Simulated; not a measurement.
**EuCd2P2**

Computed with an electronic-structure code (plane waves, PAW, 420 eV cutoff): PBE, scalar-relativistic, collinear spin, 8×8×4 k-mesh, Gaussian smearing of 0.05 eV. The datasets are the program's generated set soft_2.

```
Cd Eu P
1.0
     4.36092    0.00000    0.00000
    -2.18046    3.77667    0.00000
     0.00000    0.00000    7.08922
Cd Eu P
2 1 2
Direct
  0.66667 0.33333 0.36079
  0.33333 0.66667 0.63921
  0.00000 0.00000 0.00000
  0.66667 0.33333 0.75641
  0.33333 0.66667 0.24359
```

The chain of runs began from a structure of the Materials Project database, expanded in volume; all values here are this work's own. Such entries can be computed or ordered models and not known phases.

Magnetic state: ferromagnetic, site spin moments Eu 6.77 μB.

The cell is relaxed to zero pressure at this level.

Path: Γ–M–K–Γ–A–L–H–A | L–M | H–K, with Γ = (0.000, 0.000, 0.000), M = (0.500, 0.000, 0.000), K = (0.333, 0.333, 0.000), A = (0.000, 0.000, 0.500), L = (0.500, 0.000, 0.500), H = (0.333, 0.333, 0.500) in reciprocal vectors of the calculation's cell.

Bands as a text map, energy in eV from the Fermi level (dashes), each leg drawn with the same width, + spin up, o spin down, # both:
```
  5.57 | o##o##+ ooo#+ ##oo##     ++ ++#+oo+++++##o##o o+ ++++++#++oooo##+ 
  5.14 |#+o+#+oooo##+  +#oo#o##ooooo#oo+o++  +++###+++# o#     ++oo###+ +  
  4.71 |oo#oo##oo#o#oooo###oooo## oooo#o#ooooooo##oooo##oooooooo##ooo###ooo
  4.29 |o#o##o#####oooooo##o#oooo#ooo#ooooooooo####oo#o##oooooooo####oooooo
  3.86 |+##  #### ##oooo## ##++##o#++  #oo#+###o   +++#+++++##+####   ooooo
  3.43 |o   ##########+#o+#  oo   o####oo#oo#++##### +#o##ooo##++#####+++++
  3.00 | oo###    #o##o### #o oo##+ +####++++  ++####o ##+++++  o  ######oo
  2.57 |++####     ++++++ ##++++   #o ##+      o#++####+ o   o##   ++oo  ++
  2.14 | o+#  ########o##oo+o  ooo#ooo+ # o##oo#    +#o#oo###+#####  ++#ooo
  1.71 |o#o  o########+# #+o#ooo#+   +####+  ####ooo +##+    # o###oooo##++
  1.29 |+++o#+    o+   +#o#++++++++++ ########  o#+##### +#####+   ++++    
  0.86 |  ##     o+      +##    o#####oooo + oo#+   ++ ###+++              
  0.43 |+##+#oooo+         +#+##+    #++++ooo++         # ooooooooo        
  0.00 |##+++++++--------++++########++++++++++--------++#+++++++++--------
 -0.43 |+++++++++++++++++++++++++++++++++++++++++++++++++++++++++++++++++++
 -0.86 |o                    oo                                            
 -1.29 |###               o######oo                                        
 -1.71 | #+#             #+## +#o++#####ooo##oo         ####o              
 -2.14 |ooo ##ooo       # # oooo####+##o##++##+##o o#####+++####ooo        
 -2.57 |+######++#######o#o##+++  #ooo##o     ##########oo    ##+++####o###
 -3.00 |  o# +##########+o+        +++# +#ooooooo  o#o  ++oooo#####  o#+###
 -3.43 |  + # o####++  +#+##              +####++##+#+ #  #++########+     
 -3.86 |   # #+   +#    ##o            #       #####  o            #o      
 -4.29 |    o       #o #  +             o             +             +##oo  
 -4.71 |    ######o  +#  #        ######+            #####      ###    ++##
 -5.14 |  o# #    +###### #o    ##      ##o     oooo##      o###   oooo####
 -5.57 |##+   #ooo###+     +####          #######++#      ####ooooo++++    
 -6.00 |       +++                                            +++++        
        Γ      M      K      Γ      A      L      H      AL       MH      K
```

Q: By these bands, is it a metal or an insulator, and if it has a gap, where are the band edges on this path?

A: A metal: bands cross the Fermi level.

Formal charges Cd²⁺, Eu²⁺, P³⁻ leave Eu²⁺ with an open 4f⁷ shell. The run still finds no gap: within 0.1 eV of the Fermi level the projected states are 69 % Eu 4f, 13 % P 3p.

Semilocal functionals without a Hubbard U often give a metal, as here, for f-electron compounds that are insulators. For elements this heavy, spin–orbit coupling would shift levels and gaps; it isn't included here. The run wasn't fully tested for a lower electronic state. Site moments are of spin, integrated over atomic spheres.

Run time: the run behind this (5 atoms in its input, 3 SCF iterations) needed 42 s (wall time) on 4 threads of Arm Neoverse V1, with a peak memory of 1.2 GiB. The command was `dft run input.yaml --threads 4 --pin off --max-ram 7168MiB --backend cpu --events-out ev --progress --plain --runs-dir out`. The host was shared, so the time is rough. The program was a development build.
